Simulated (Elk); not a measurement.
# ZrS: equation of state with LDA

ZrS:

```xyz
2
Lattice="0.0000 2.6250 2.6250 2.6250 0.0000 2.6250 2.6250 2.6250 0.0000" Properties=species:S:1:pos:R:3 pbc="T T T"
Zr    0.0000    0.0000    0.0000
S     2.6250    2.6250    2.6250
```

| Quantity | Value |
| --- | --- |
| Program | Elk 11.2.3 (patched build) |
| Task | equation of state |
| Functional | LDA |
| Potentials or basis | APW+lo converged |
| rgkmax | 10 |
| k mesh | 9 × 9 × 9 |
| Occupations | fermi-dirac, width 0.05 eV |
| Spin | no spin polarisation |
| Local orbitals added to the species files | ["S d"] |
| Muffin-tin radii | S 2.13, Zr 2.52 bohr |
| gmaxvr | 20 |
| lmaxapw | 10 |
| lmaxo | 8 |
| nrmtscf | 1.5 |
| nxlo | 2 |
| lorbcnd | yes |
| nempty | 8 |
| epspot | 1e-06 |
| epsengy | 1e-05 |
| maxscl | 120 |
| tforce | yes |

```yaml
Equilibrium_volume: "16.92 Å³/atom (rough: see the caveat)"
Bulk_modulus: 157 GPa (rough)
```

Energy against volume, from the lowest point:
```tsv
volume (Å³/atom)	energy (meV/atom)
17.003	0.00
17.364	5.34
17.726	17.23
18.088	34.94
18.450	57.83
18.811	85.31
19.173	116.86
```

All runs of the series together: 4.4 min on 2 threads of Intel(R) Xeon(R) Platinum 8375C CPU @ 2.90GHz (Ice Lake) (shared host).

Caveat: the minimum lies near or beyond the end of the volumes run.
